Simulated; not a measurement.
## Relaxation of Sn2Ir

Computed with DFT r2SCAN, scalar-relativistic, plane waves, PAW. (500 eV cutoff, 12×12×12 k-mesh, Gaussian smearing of 0.10 eV, no spin polarisation)

What was changed: relaxed at 90 GPa.

Spin–orbit coupling is left out, which can shift energies with elements as heavy as these.

Other phases may be more stable at this pressure.

Command:

```bash
dft run input.yaml --threads 1 --pin off --max-ram 2560MiB --backend cpu --events-out ev --progress --plain --runs-dir out
```

Input:

```yaml
crystal:
  lattice:
    - [0.0, 2.8781808033, 2.8781808033]
    - [2.8781808033, 0.0, 2.8781808033]
    - [2.8781808033, 2.8781808033, 0.0]
  atoms:
    - { symbol: Sn, position: [0.25, 0.25, 0.25] }
    - { symbol: Sn, position: [0.75, 0.75, 0.75] }
    - { symbol: Ir, position: [0.0, 0.0, 0.0] }
basis:
  ecutwfc: 500
kpoints:
  mp_grid: { grid: [12, 12, 12] }
hamiltonian:
  xc: r2scan
scf:
  occupations: { method: gaussian, width: 0.1 }
output:
  forces: true
  stress: true
  eigenvalues: true
relax:
  adjacent_minimum: "off"
  f_tol: 0.008
  max_steps: 50
  cell: { stress_tol: 0.08, p_target: 90.0 }
```

F is the free energy. Steps run on the plane waves of an earlier cell, but the last one, and at times one on the way, on a freshly chosen basis, so a repeated geometry can differ a little in energy. The relaxation lowers the enthalpy F + PV at the target pressure, so F itself can rise.

At step 2 F + PV rises: a step can overshoot before the optimiser corrects it.

Steps:

```csv
step,F − F(1) (eV),largest force component (eV/Å),V (Å³/atom),P (GPa)
1,0.0000,0.000,15.895,82.71
2,1.4259,0.000,15.099,109.80
3,0.3583,0.000,15.673,89.58
4,0.3808,0.000,15.659,90.01
5,0.3811,0.000,15.659,90.01
```

Relaxed structure:

```
CELL_PARAMETERS angstrom
0.00000 2.86388 2.86388
2.86388 0.00000 2.86388
2.86388 2.86388 0.00000
ATOMIC_POSITIONS crystal
Sn 0.25000 0.25000 0.25000
Sn 0.75000 0.75000 0.75000
Ir 0.00000 0.00000 0.00000
```

It takes space group Fm-3m (No. 225, cubic). The conventional cell has a = 5.728 Å, b = 5.728 Å, c = 5.728 Å, α = 90.00°, β = 90.00°, γ = 90.00°. Around Sn (site symmetry -43m) lie 4 Ir at 2.48 Å. Ir (site symmetry m-3m) has 8 Sn at 2.48 Å as nearest neighbours.

The run converged. It took 46 s on 1 thread of Intel(R) Xeon(R) Processor @ 2.70GHz (shared host), peak memory 0.55 GiB.